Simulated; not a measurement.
## BaAlGeH: axial (c/a) deformation path

Level of theory: DFT PBEsol, scalar-relativistic, plane waves, PAW. The runs took a 420 eV cutoff, a Γ-centred 12×12×6 mesh and Gaussian smearing (0.05 eV). No spin polarisation. Energies are free energies at this smearing, counted from the undisturbed cell; pressure is positive in compression.

Reference structure (as given, not relaxed at this level; it stands at -1.2 GPa):

```
Ba Al Ge H
1.0
     4.34484    0.00000    0.00000
    -2.17242    3.76274    0.00000
     0.00000    0.00000    5.21606
Ba Al Ge H
1 1 1 1
Direct
  0.00000 0.00000 0.00000
  0.66667 0.33333 0.53950
  0.33333 0.66667 0.45510
  0.66667 0.33333 0.87030
```

At fixed volume and fractional coordinates, lengths along (0.000, 0.000, 1.000) are scaled against those across it; ρ is that ratio over its starting value.

| ρ | ΔE (meV/atom) |
| --- | --- |
| 0.800 | 171.1 |
| 0.850 | 90.0 |
| 0.920 | 23.1 |
| 0.960 | 5.3 |
| 1.000 | 0.0 |
| 1.050 | 8.8 |
| 1.100 | 32.5 |
| 1.200 | 117.5 |
| 1.300 | 243.5 |

(1) Predict the pressure (GPa) at each point.

Results:

(1)
```
    ρ  pressure (GPa)
0.800            -1.4
0.850            -1.7
0.920            -1.7
0.960            -1.5
1.000            -1.2
1.050            -0.6
1.100             0.1
1.200             2.0
1.300             4.2
```

Run times: 9 of the runs behind this (PBEsol single point; inputs of 4 atoms) needed 18 to 27 s of wall time each (median 21 s), on one thread of Arm Neoverse V1. Launch command: `dft run input.yaml --threads 1 --pin off --max-ram 2560MiB --backend cpu --events-out ev --progress --plain --runs-dir out`. The hosts were shared with other jobs. The program was a development build.
